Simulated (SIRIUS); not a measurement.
TlCl under changes of volume

One of the cells (28.743 Å³/atom); the others are scaled copies at fixed shape and fractional positions:

```xyz
2
Lattice="3.8594 0.0000 0.0000 0.0000 3.8594 0.0000 0.0000 0.0000 3.8594" Properties=species:S:1:pos:R:3 pbc="T T T"
Tl    0.0000    0.0000    0.0000
Cl    1.9297    1.9297    1.9297
```

- Program: SIRIUS 7.10.0
- Functional: PBEsol
- Potentials or basis: PseudoDojo 0.4.1 PBEsol standard (scalar relativistic)
- Cutoff: 849 eV
- Density cutoff: 3397 eV
- k mesh: 7 × 7 × 7
- Occupations: fermi-dirac, width 0.05 eV
- Spin: no spin polarisation

```csv
volume (Å³/atom),energy over the lowest point (meV/atom),pressure (GPa),gap on the mesh (eV)
26.488,0.00,0.3,2.34
27.052,0.07,-0.3,2.37
27.615,?,?,?
28.743,11.81,-1.8,2.45
29.306,18.80,-2.2,2.47
29.870,27.02,-2.5,2.49
```

Problem. What does the run at 27.615 Å³/atom give?

Solution. Energy over the lowest point 2.23 meV/atom; pressure -0.9 GPa; gap on the mesh 2.40 eV.

Worked out: A Birch-Murnaghan fit of order 3 (a polynomial in V^(-2/3)) to the other rows has its minimum at 26.75 Å³/atom with B0 = V·E''(V) = 30 GPa and B' = 5.3. It gives 2.23 meV/atom at 27.615 Å³/atom, against the run's 2.23, and -dE/dV = -0.9 GPa, against -0.9. 

Energies are extrapolated to zero smearing.

Caveats: spin-orbit coupling is left out, which as a rule narrows the gap of such compounds by several tenths of an eV; an odd mesh through Γ misses points on the zone boundary, where band edges often lie.

Run times: 6 timed runs behind this (PBEsol single point; inputs of 2 atoms) took 26 to 29 s of wall time each (median 27 s), on one thread of Arm Neoverse V1. The hosts were shared, so the times are rough.
